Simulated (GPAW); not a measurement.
# BaB6 (Pm-3m) in GPAW: dielectric tensor with PBEsol

Aim: the dielectric tensor of BaB6 with PBEsol.

Everything below comes from runs of GPAW 26.7.0. Logs are shortened: lines on timing, memory, paths and dates and some standing lists are left out, and cuts for length are marked. The log counts tension as positive stress, the text compression.

## Step 1: The structure

Symmetry: Pm-3m, No. 221, cubic system. Conventional cell: a = 4.268 Å, b = 4.268 Å, c = 4.268 Å, α = 90.00°, β = 90.00°, γ = 90.00°. Ba (site symmetry m-3m) has 24 B at 3.14 Å as nearest neighbours. B (site symmetry 4mm) has 5 B at 1.77 Å as nearest neighbours.

## Step 2: Dielectric tensor, PBEsol

The input, run.py:

```python
import numpy as np
from ase import Atoms
from ase.dft.bandgap import bandgap
from ase.io import write
from gpaw import GPAW, PW, setup_paths
from gpaw.response.df import DielectricFunction

setup_paths.insert(0, '.')

atoms = Atoms(['Ba', 'B', 'B', 'B', 'B', 'B', 'B'],
              cell=[[4.268, 0.0, 0.0],
                    [0.0, 4.268, 0.0],
                    [0.0, 0.0, 4.268]],
              scaled_positions=[[0.0, 0.0, 0.0],
                                [0.5, 0.5, 0.793],
                                [0.5, 0.5, 0.207],
                                [0.5, 0.793, 0.5],
                                [0.793, 0.5, 0.5],
                                [0.5, 0.207, 0.5],
                                [0.207, 0.5, 0.5]],
              pbc=True)

calc = GPAW(mode=PW(600),
            xc='PBEsol',
            kpts={'size': (5, 5, 5), 'gamma': True},
            occupations={'name': 'fermi-dirac', 'width': 0.001},
            nbands=29,
            convergence={'density': 1e-06},
            maxiter=150,
            txt='gpaw.txt')
atoms.calc = calc
energy = atoms.get_potential_energy()
calc.write('gs.gpw')
write('result.traj', atoms)
print(f'Energy: {energy:.6f} eV')
print('Fermi level:', round(calc.get_fermi_level(), 4), 'eV')
print(f'Gap: {bandgap(calc)[0]:.4f} eV, direct: {bandgap(calc, direct=True)[0]:.4f} eV')

for size in [(10, 10, 10), (14, 14, 14)]:
    name = 'x'.join(str(n) for n in size)
    dense = calc.fixed_density(kpts={'size': size, 'gamma': True},
                               nbands=76, convergence={'bands': 70, 'eigenstates': 1e-7},
                               update_fermi_level=True, txt=f'dense-{name}.txt')
    dense.write(f'{name}.gpw', mode='all')
    df = DielectricFunction(f'{name}.gpw', frequencies=np.array([0.0]), hilbert=False, eta=0.001,
                            ecut=80, nbands=70, intraband=False, txt=f'df-{name}.txt')
    for xc in ['RPA', 'LR0.2', 'Bootstrap']:
        for direction in ['x', 'y', 'z', [0, 1, 1], [1, 0, 1], [1, 1, 0]]:
            e0, e = df.get_macroscopic_dielectric_constant(xc=xc, direction=direction)
            print(f'{name} {xc} {direction}: {e0:.4f} without, {e:.4f} with local fields')
```

Potentials or basis: PAW data sets generated in the run's folder for this functional, pw.

Run with:

```console
> gpaw-setup -f PBEsol B Ba
> OMP_NUM_THREADS=1 python run.py
```

gpaw.txt:

```text
__  _  _
 | _ |_)|_||  |
 |__||  | ||/\| - 26.7.0

Input parameters:
  mode=PW(ecut=600.0),
  convergence={'density': 1e-06},
  kpts=MonkhorstPack(size=(5, 5, 5), gamma=True),
  maxiter=150,
  nbands=29,
  occupations=Occupations(name='fermi-dirac', width=0.001),
  xc=XC(name='PBEsol')

Diagonalizing LCAO Hamiltonian
Converting LCAO to pw mode
    .---------.
   /|         |
  / |         |
 *  |  BB     |
 |  |B    B   |
 |  .--B------.
 | /         /
 |/         /
 Ba--------*

Atoms  # Å, Bohr magnetons
|   | symbol |        x |        y |        z |    initial magnetic moments |
|---|--------|----------|----------|----------|-----------------------------|
| 0 |     Ba | 0.000000 | 0.000000 | 0.000000 | ( 0.0000,  0.0000,  0.0000) |
| 1 |      B | 2.134000 | 2.134000 | 3.384524 | ( 0.0000,  0.0000,  0.0000) |
| 2 |      B | 2.134000 | 2.134000 | 0.883476 | ( 0.0000,  0.0000,  0.0000) |
| 3 |      B | 2.134000 | 3.384524 | 2.134000 | ( 0.0000,  0.0000,  0.0000) |
| 4 |      B | 3.384524 | 2.134000 | 2.134000 | ( 0.0000,  0.0000,  0.0000) |
| 5 |      B | 2.134000 | 0.883476 | 2.134000 | ( 0.0000,  0.0000,  0.0000) |
| 6 |      B | 0.883476 | 2.134000 | 2.134000 | ( 0.0000,  0.0000,  0.0000) |

Unit cell  # Å
| periodic |        x |        y |        z |  lengths |    angles |
|----------|----------|----------|----------|----------|-----------|
|      yes | 4.268000 | 0.000000 | 0.000000 | 4.268000 | 90.000000 |
|      yes | 0.000000 | 4.268000 | 0.000000 | 4.268000 | 90.000000 |
|      yes | 0.000000 | 0.000000 | 4.268000 | 4.268000 | 90.000000 |

Number of symmetries: 48
Symmetry operations  # r_c * U_cc + t_c -> r_c
|    | kind |            matrix            |
|----|------|------------------------------|
|  0 |  E   |  1, 0, 0,  0, 1, 0,  0, 0, 1 |
|  1 |  σ   |  1, 0, 0,  0, 1, 0,  0, 0,-1 |
|  2 |  σ   |  1, 0, 0,  0, 0, 1,  0, 1, 0 |
|  3 |  C4  |  1, 0, 0,  0, 0, 1,  0,-1, 0 |
|  4 |  C4  |  1, 0, 0,  0, 0,-1,  0, 1, 0 |
|  5 |  σ   |  1, 0, 0,  0, 0,-1,  0,-1, 0 |
|  6 |  σ   |  1, 0, 0,  0,-1, 0,  0, 0, 1 |
|  7 |  C2  |  1, 0, 0,  0,-1, 0,  0, 0,-1 |
|  8 |  σ   |  0, 1, 0,  1, 0, 0,  0, 0, 1 |
|  9 |  C2  |  0, 1, 0,  1, 0, 0,  0, 0,-1 |
| 10 |  C3  |  0, 1, 0,  0, 0, 1,  1, 0, 0 |
| 11 |  S6  |  0, 1, 0,  0, 0, 1, -1, 0, 0 |
| 12 |  S6  |  0, 1, 0,  0, 0,-1,  1, 0, 0 |
| 13 |  C3  |  0, 1, 0,  0, 0,-1, -1, 0, 0 |
| 14 |  C4  |  0, 1, 0, -1, 0, 0,  0, 0, 1 |
| 15 |  S4  |  0, 1, 0, -1, 0, 0,  0, 0,-1 |
| 16 |  C3  |  0, 0, 1,  1, 0, 0,  0, 1, 0 |
| 17 |  S6  |  0, 0, 1,  1, 0, 0,  0,-1, 0 |
| 18 |  σ   |  0, 0, 1,  0, 1, 0,  1, 0, 0 |
| 19 |  C4  |  0, 0, 1,  0, 1, 0, -1, 0, 0 |
| 20 |  C2  |  0, 0, 1,  0,-1, 0,  1, 0, 0 |
| 21 |  S4  |  0, 0, 1,  0,-1, 0, -1, 0, 0 |
| 22 |  S6  |  0, 0, 1, -1, 0, 0,  0, 1, 0 |
| 23 |  C3  |  0, 0, 1, -1, 0, 0,  0,-1, 0 |
| 24 |  S6  |  0, 0,-1,  1, 0, 0,  0, 1, 0 |
| 25 |  C3  |  0, 0,-1,  1, 0, 0,  0,-1, 0 |
| 26 |  C4  |  0, 0,-1,  0, 1, 0,  1, 0, 0 |
| 27 |  σ   |  0, 0,-1,  0, 1, 0, -1, 0, 0 |
| 28 |  S4  |  0, 0,-1,  0,-1, 0,  1, 0, 0 |
| 29 |  C2  |  0, 0,-1,  0,-1, 0, -1, 0, 0 |
| 30 |  C3  |  0, 0,-1, -1, 0, 0,  0, 1, 0 |
| 31 |  S6  |  0, 0,-1, -1, 0, 0,  0,-1, 0 |
| 32 |  C4  |  0,-1, 0,  1, 0, 0,  0, 0, 1 |
| 33 |  S4  |  0,-1, 0,  1, 0, 0,  0, 0,-1 |
| 34 |  S6  |  0,-1, 0,  0, 0, 1,  1, 0, 0 |
| 35 |  C3  |  0,-1, 0,  0, 0, 1, -1, 0, 0 |
| 36 |  C3  |  0,-1, 0,  0, 0,-1,  1, 0, 0 |
| 37 |  S6  |  0,-1, 0,  0, 0,-1, -1, 0, 0 |
| 38 |  σ   |  0,-1, 0, -1, 0, 0,  0, 0, 1 |
| 39 |  C2  |  0,-1, 0, -1, 0, 0,  0, 0,-1 |
| 40 |  σ   | -1, 0, 0,  0, 1, 0,  0, 0, 1 |
| 41 |  C2  | -1, 0, 0,  0, 1, 0,  0, 0,-1 |
| 42 |  C2  | -1, 0, 0,  0, 0, 1,  0, 1, 0 |
| 43 |  S4  | -1, 0, 0,  0, 0, 1,  0,-1, 0 |
| 44 |  S4  | -1, 0, 0,  0, 0,-1,  0, 1, 0 |
| 45 |  C2  | -1, 0, 0,  0, 0,-1,  0,-1, 0 |
| 46 |  C2  | -1, 0, 0,  0,-1, 0,  0, 0, 1 |
| 47 |  i   | -1, 0, 0,  0,-1, 0,  0, 0,-1 |

BZ-sampling:
  Number of BZ points: 125
  Number of IBZ points: 10

  Monkhorst-Pack size: [5, 5, 5]
  Monkhorst-Pack shift: [0, 0, 0]

K-points  # in reciprocal-cell coordinates
|   |                                coordinates |     weight |
|---|--------------------------------------------|------------|
| 0 | (  0.00000000,   0.00000000,   0.00000000) | 0.00800000 |
| 1 | (  0.20000000,   0.00000000,   0.00000000) | 0.04800000 |
| 2 | (  0.20000000,   0.20000000,   0.00000000) | 0.09600000 |
| 3 | (  0.20000000,   0.20000000,   0.20000000) | 0.06400000 |
| 4 | (  0.40000000,   0.00000000,   0.00000000) | 0.04800000 |
| 5 | (  0.40000000,   0.20000000,   0.00000000) | 0.19200000 |
| 6 | (  0.40000000,   0.20000000,   0.20000000) | 0.19200000 |
| 7 | (  0.40000000,   0.40000000,   0.00000000) | 0.09600000 |
| 8 | (  0.40000000,   0.40000000,   0.20000000) | 0.19200000 |
| 9 | (  0.40000000,   0.40000000,   0.40000000) | 0.06400000 |

Plane wave coefficients: 2613
Cutoff: 600.0 eV

Spin-components: 1 (collinear spins)
Bands:           29
Projectors:      36
Spin-degeneracy: 2
Datatype:        complex128

Parallelization:
  kpt:    1
  domain: 1
  band:   1

Density:
  Valence electrons: 28.0
  Components: 1
  Grid points: [25 25 25]
  Charge: 0.0  # |e|

Potential:
  Grid points: [25 25 25]

species:
  Ba:
    name:    Barium
    Z:       56.0
    valence: 10
    core:    46
    charge:  0.0  # [|e|]
    compensation charges:
      type: gauss
      rc: 0.37  # [Å]
      lmax: 2
    cutoffs:
      filter: 2.06  # [Å]
      core: 2.33  # [Å]
    projectors
    | kind |    occ | energy [eV] | rcut [Å] |
    |------|--------|-------------|----------|
    |   5s |  2.000 |     -33.673 |    1.164 |
    |   6s |  2.000 |      -3.245 |    1.164 |
    |   5p |  6.000 |     -18.749 |    1.164 |
    |    p |        |       0.000 |    1.164 |
    |    d |        |       0.000 |    1.164 |
    |    d |        |      27.211 |    1.164 |

    Using partial waves for Ba as LCAO basis

  B:
    name:    Boron
    Z:       5.0
    valence: 3
    core:    2
    charge:  0.0  # [|e|]
    compensation charges:
      type: gauss
      rc: 0.20  # [Å]
      lmax: 2
    cutoffs:
      filter: 1.14  # [Å]
      core: 1.42  # [Å]
    projectors
    | kind |    occ | energy [eV] | rcut [Å] |
    |------|--------|-------------|----------|
    |   2s |  2.000 |      -9.361 |    0.635 |
    |   2p |  1.000 |      -3.555 |    0.635 |
    |    s |        |      17.850 |    0.635 |
    |    p |        |      23.657 |    0.635 |
    |    d |        |       0.000 |    0.635 |

    Using partial waves for B as LCAO basis

Reference energy: -225185.872101  # eV

eigensolver:
  PPCG
  Converge bands: occupied
  niter=2

density mixing:
  MSR1-Mixer
  Pratt-step length: 0.05
  Maximum mixing coefficient: 0.75
  Old densities: 10
  SVD Regularization: 0.005
  Good broyden scale: 1.0
  Trust region scale: 1.0
  Backstep threshold: 4.0
  History deletion threshold: 6.0
  Fourier metric: weight=20.0, sigma=0.015

occupation numbers:
  Fermi-Dirac:
    width: 0.0010  # eV

poisson solver:
  ecut: 4800.0  # eV

xc functional:
  name: PBEsol with 2 nearest neighbor stencil

convergence criteria:
- Maximum integral of absolute [dens]ity change: 1e-06 electrons / valence electron
- Maximum [total energy] change in last 3 cyles: 0.0005 eV / valence electron
- Maximum integral of absolute [eigenst]ate change: 4e-08 eV^2 / valence electron
maximum number of iterations: 150

SCF iterations
|iter     | |      energy | eigst |  dens |
|---------|-|-------------|-------|-------|
|iter:   1| |  -51.192108 | +0.07 |       |
|iter:   2| |  -50.458047 | -1.53 | -0.82 |
|iter:   3| |  -47.575859 | -1.07 | -0.86 |
|iter:   4| |  -47.568013 | -3.00 | -1.70 |
|iter:   5| |  -47.567154c| -3.53 | -1.97 |
|iter:   6| |  -47.566812c| -4.59 | -2.55 |
|iter:   7| |  -47.566793c| -5.94 | -3.42 |
|iter:   8| |  -47.566794c| -7.76c| -3.99 |
|iter:   9| |  -47.566794c| -7.68c| -4.61 |
|iter:  10| |  -47.566794c| -8.93c| -5.52 |
|iter:  11| |  -47.566794c|-10.03c| -6.13c|

Converged in 11 steps
Energy contributions relative to reference atoms: (reference = -225185.872101)

Energy contributions:
  Kinetic:          41.658961
  Coulomb:         -33.093899
  Zero:             -0.028602
  External:          0.000000
  Xc:              -56.103254
  Entropy:          -0.000000
  Spinorbit:         0.000000
  ----------------------------
  Free energy:     -47.566794
  Extrapolated:    -47.566794

dipole moment: (-25.783470, -25.783470, -25.783470)  # |e|*Ang

Fermi level: 8.146
Eigenvalues  # (at kpt = [0.000, 0.000, 0.000])
| band index |      eig [eV] | occ [0-2] |
|------------|---------------|-----------|
|          0 |       -18.321 |     2.000 |
|        ... |               |           |
|          6 |         2.417 |     2.000 |
|          7 |         2.417 |     2.000 |
|          8 |         2.417 |     2.000 |
|          9 |         3.246 |     2.000 |
|         10 |         3.246 |     2.000 |
|         11 |         7.793 |     2.000 |
[... 8 lines left out ...]
|         20 |        14.958 |     0.000 |
|         21 |        14.958 |     0.000 |
|        ... |               |           |
|         28 |        20.996 |     0.000 |

Gap: 0.056 eV
Transition (v -> c):
  (s=0, k=4, n=13, [0.40, 0.00, 0.00]) -> (s=0, k=4, n=14, [0.40, 0.00, 0.00])
No difference between direct/indirect transitions
# Writing to gs.gpw (mode='')
```

Run time: 16 min. Hardware: 1 thread of Arm Neoverse V2, shared host; peak memory 1 GiB.

What came out:

```
Free energy                             : -47.5668 eV
Band gap on the k mesh                  : 0.06 eV, direct
Electronic dielectric tensor (diagonal) : 8.46
```

Electronic dielectric tensor:
```
8.46 0.00 0.00
0.00 8.46 0.00
0.00 0.00 8.46
```

Caveat: the gap is small at this level, which inflates the dielectric constant; the long-wavelength limit can be off by a per cent or two; spin-orbit coupling is left out, which moves the levels of the heavy elements. As with any semilocal functional, this PBEsol gap is likely too small.
